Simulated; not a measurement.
**CuPd (Skaergaardite) under changes of volume**

One of the cells (13.339 Å³/atom); the others are scaled copies at fixed shape and fractional positions:

```
Pd Cu
1.0
     2.98800    0.00000    0.00000
     0.00000    2.98800    0.00000
     0.00000    0.00000    2.98800
Pd Cu
1 1
Cartesian
  1.4940 1.4940 1.4940
  0.0000 0.0000 0.0000
```

```yaml
Program: an electronic-structure code
Functional: PBEsol
Potentials_or_basis: all-electron LAPW, scalar-relativistic
Cutoff: 318 eV (chosen from the basis error)
Basis_error_allowed: 0.0005 eV/atom
k_mesh: 9 × 9 × 9
Occupations: fermi-dirac, width 0.05 eV
Spin: no spin polarisation
```

```tsv
volume (Å³/atom)	energy over the lowest point (meV/atom)	pressure (GPa)
12.538	9.40	7.2
12.805	1.22	2.8
13.072	0.00	-1.1
13.339	4.88	-4.6
13.605	15.12	-7.6
13.872	30.06	-10.2
14.139	?	?
```

What does the run at 14.139 Å³/atom give?

Energy over the lowest point 49.11 meV/atom; pressure -12.5 GPa.

Worked out: A Birch-Murnaghan fit of order 3 (a polynomial in V^(-2/3)) to the other rows has its minimum at 12.99 Å³/atom with B0 = V·E''(V) = 186 GPa and B' = 5.3. It gives 49.15 meV/atom at 14.139 Å³/atom, against the run's 49.11, and -dE/dV = -12.6 GPa, against -12.5.

Energies are extrapolated to zero smearing.

Run times: 7 timed runs behind this (PBEsol single point; inputs of 2 atoms) took 22 to 25 s of wall time each (median 23 s), on one thread of Arm Neoverse N1. Launch command: `dft run input.yaml --threads 1 --pin off --max-ram 3072MiB --backend cpu --events-out ev --progress --plain --runs-dir out`. The hosts were shared, and the program was a development build.
